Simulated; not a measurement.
## ScAg under pressure

The calculation used an electronic-structure code, DFT PBE, scalar-relativistic, plane waves, PAW. Plane waves to 420 eV; Γ-centred k mesh 12×12×12; Fermi-Dirac smearing of 0.15 eV. No spin polarisation. Phonons by linear response, acoustic sum rule imposed.

The cell, relaxed at this level:
Space group Pm-3m (No. 221). a = 3.440 Å, b = 3.440 Å, c = 3.440 Å, α = 90.00°, β = 90.00°, γ = 90.00°
```tsv
atom	site	symmetry	x	y	z
Sc	1b	m-3m	0.5000	0.5000	0.5000
Ag	1a	m-3m	0.0000	0.0000	0.0000
```

In a metal, frequencies and elastic constants depend on the k mesh and the smearing, soft modes and shear constants most.

Optical modes at Γ (cm⁻¹) at zero pressure: 159.

Q: Under hydrostatic pressure the same modes lie at 171 cm⁻¹. What is the pressure, and how much has the cell shrunk?

A: 3 GPa; the volume is 3.4 % smaller.

Timing: of two timed runs behind this (PBE phonon), the shorter took 31 s of wall time and the longer 36 s, on one thread (processor not recorded). The program was a development build.
